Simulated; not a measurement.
CuI:

```xyz
4
Lattice="4.3100 0.0000 0.0000 -2.1550 3.7326 0.0000 0.0000 0.0000 7.0900" Properties=species:S:1:pos:R:3 pbc="T T T"
I     2.1550    1.2442    6.2747
I     0.0000    2.4884    2.7296
Cu    2.1550    1.2442    3.5450
Cu    0.0000    2.4884    0.0000
```

Measurements of this composition are mostly on another form, of space group No. 216.

A run of the program on this cell left the log below. Logs are shortened: lines on timing, memory, paths and dates and some standing lists are left out, and cuts for length are marked.

```text
Warning: RAYON_NUM_THREADS=2 ignored (pool sized by the plan → 2); use --threads N
LAPW: plane waves up to 8.308 Å⁻¹, error target 2.0e-3 eV per atom; small_component_spin mean_spin; Cu in spheres of 1.298 Å, 19 of its electrons in bands, Dirac shells []; I in spheres of 1.321 Å, 25 of its electrons in bands, Dirac shells [] (how accurate: hamiltonian.pseudopotentials.lapw.basis_error, Limitations)
Engine: dft, x86_64-unknown-linux-gnu
Pseudopotentials: kind: all_electron
Pseudopotential: I, LAPW, valence charge 25, lapw/all_electron/scalar/gaussian/I, Koelling and Harmon's equation, gaussian nucleus
Pseudopotential: Cu, LAPW, valence charge 19, lapw/all_electron/scalar/gaussian/Cu, Koelling and Harmon's equation, gaussian nucleus
Functional definition: SPW92
  exchange = slater_x
  correlation = pw_c
Crystal: 4 atoms, lattice volume = 114.059 Å³
Basis set: ecut = 262.9625470939591 eV, 1099 PW (Γ), exchange–correlation at level 2
Bands: 53, of which v1, the nominal top of the filled ones, is band 44 counted from 1 (43 counted from 0)
Symmetry: 12 space group operations
[... 31 lines left out ...]
  E_band       = -3725.068683
  E_kinetic    = 500876.064749
  E_xc         = -13103.304263
  E_electrostatic = -964672.818368  (all electrons and nuclei)
  E_smearing   = -0.000002  (= −TS)
  E_closure    = 0.000000  (closes the sum)
  E_atoms      = -476886.325328  (free atoms, spherical and without spin; not in F)
  Σ components = -476900.057884   (vs F -476900.057884, Δ=0.00e0)
  Basis errors (estimates in eV, not in F): energy 8.3e-4 per atom: plane waves 7.8e-4 (4.7e-4 summed), levels above the bands 2.4e-65, relativity 8.6e-9, radial functions 5.8e-5, core shells 1.0e-8; eigenvalues (radial functions only) 1.8e-6; not estimated: angular momenta, meshes, grids; target (lapw.basis_error) 2.0e-3; muffin-tin radii Cu 1.298 Å, I 1.321 Å
--- Forces (eV/Å), atoms counted from 1 ---
  atom   1  I      0.00000000    -0.00000000    -0.10859722
  atom   2  I      0.00000000     0.00000000    -0.10859722
  atom   3  Cu     0.00000000    -0.00000000     0.10859571
  atom   4  Cu     0.00000000     0.00000000     0.10859571
  max |Σ_I F_I| component: 3.01e-6 eV/Å
--- Stress (GPa, compression-positive) ---
       -4.805963       0.000000       0.000000
        0.000000      -4.805963       0.000000
        0.000000      -0.000000      -5.267611
  P = ⅓ Tr σ = -4.9598 GPa (-49.598 kbar)
--- Band table (eV; the first three rows and the last of 24) ---
  k-point 0: bands = ["-166.7097", "-166.7097", "-113.9036", "-113.9036", "-113.9036", "-113.9036", "-113.8966", "-113.8966", "-102.0606", "-102.0606", "-59.9238", "-59.9238", "-59.9238", "-59.9238", "-59.9076", "-59.9076", "-36.9837", "-36.9837", "-36.9837", "-36.9837", "-36.9744", "-36.9743", "-36.9735", "-36.9735", "-36.9732", "-36.9732", "-5.3823", "-4.8826", "3.2154", "4.9360", "4.9360", "4.9774", "4.9774", "5.1528", "6.6798", "6.6798", "6.7845", "6.7845", "6.8410", "7.9616", "7.9616", "8.4074", "8.5700", "8.5700", "9.4923", "10.3521", "13.4246", "13.4246", "13.5752", "14.5064", "14.5064", "16.0797", "16.4307"]
  k-point 1: bands = ["-166.7097", "-166.7097", "-113.9036", "-113.9036", "-113.9036", "-113.9036", "-113.8966", "-113.8966", "-102.0606", "-102.0606", "-59.9238", "-59.9238", "-59.9238", "-59.9238", "-59.9076", "-59.9076", "-36.9837", "-36.9837", "-36.9837", "-36.9837", "-36.9743", "-36.9743", "-36.9734", "-36.9734", "-36.9732", "-36.9732", "-5.3158", "-4.9634", "3.4697", "4.8321", "4.9397", "4.9397", "4.9690", "4.9690", "6.6995", "6.6995", "6.7741", "6.7741", "6.9637", "7.8525", "8.0403", "8.0403", "8.4702", "8.4702", "10.2514", "10.4574", "13.2573", "13.5088", "13.5088", "14.2432", "14.2432", "15.1932", "16.5639"]
  k-point 2: bands = ["-166.7097", "-166.7097", "-113.9036", "-113.9036", "-113.9036", "-113.9036", "-113.8966", "-113.8966", "-102.0606", "-102.0606", "-59.9238", "-59.9238", "-59.9238", "-59.9238", "-59.9076", "-59.9076", "-36.9837", "-36.9837", "-36.9837", "-36.9837", "-36.9743", "-36.9743", "-36.9733", "-36.9733", "-36.9733", "-36.9733", "-5.1467", "-5.1467", "4.1170", "4.1170", "4.9521", "4.9521", "4.9521", "4.9521", "6.7413", "6.7413", "6.7413", "6.7413", "7.3048", "7.3048", "8.2448", "8.2448", "8.2448", "8.2448", "10.6588", "10.6588", "13.7518", "13.7518", "13.7980", "13.7980", "13.7980", "13.7980", "17.1249"]
  k-point 23: bands = ["-166.7097", "-166.7097", "-113.9036", "-113.9036", "-113.9036", "-113.9036", "-113.8966", "-113.8966", "-102.0606", "-102.0606", "-59.9239", "-59.9239", "-59.9238", "-59.9238", "-59.9076", "-59.9076", "-36.9836", "-36.9836", "-36.9834", "-36.9834", "-36.9741", "-36.9741", "-36.9734", "-36.9734", "-36.9733", "-36.9733", "-4.7398", "-4.7398", "3.3114", "3.3114", "4.3364", "4.3364", "5.1493", "5.1493", "6.6344", "6.6344", "6.7887", "6.7887", "6.8918", "6.8918", "7.0815", "7.0815", "7.5177", "7.5177", "11.7119", "11.7119", "13.5787", "13.5787", "14.1448", "14.1448", "15.5815", "15.5815", "17.4849"]
```

**Question.** Write the input and the command behind it.

**Answer.** Band structure with LDA, no spin polarisation. The files as run (others can give the same):

input.yaml
```yaml
crystal:
  lattice:
    - [4.31, 0.0, 0.0]
    - [-2.155, 3.7325694903, 0.0]
    - [0.0, 0.0, 7.09]
  atoms:
    - { symbol: I, position: [0.6666666667, 0.3333333333, 0.885] }
    - { symbol: I, position: [0.3333333333, 0.6666666667, 0.385] }
    - { symbol: Cu, position: [0.6666666667, 0.3333333333, 0.5] }
    - { symbol: Cu, position: [0.3333333333, 0.6666666667, 0.0] }
kpoints:
  mp_grid: { grid: [7, 7, 4] }
  band_path:
    path:
      - [0.0, 0.0, 0.0]
      - [0.5, 0.0, 0.0]
      - [0.3333333333, 0.3333333333, 0.0]
      - [0.0, 0.0, 0.0]
      - [0.0, 0.0, 0.5]
      - [0.5, 0.0, 0.5]
      - [0.3333333333, 0.3333333333, 0.5]
      - [0.0, 0.0, 0.5]
    npoints: 10
scf:
  occupations: { method: fermi_dirac, width: 0.05 }
hamiltonian:
  xc: lda
  pseudopotentials: { kind: all_electron, lapw: { basis_error: 0.002 } }
output:
  forces: true
  stress: true
  eigenvalues: true
```

Potentials or basis: all-electron LAPW, scalar-relativistic.
Launch:
```sh
$ dft run input.yaml --threads 2 --pin off --max-ram 8192MiB --backend cpu --events-out ev --progress --plain --runs-dir out
```

Caveat: spin-orbit coupling is left out, which moves the levels of the heavy elements.

Time and hardware: the LDA band structure behind this (4 atoms in its input) needed 41 s of wall time on 2 threads of AMD EPYC 7R13 (Zen 3), with a peak memory of 0.5 GiB. The host was shared, and the program was a development build.
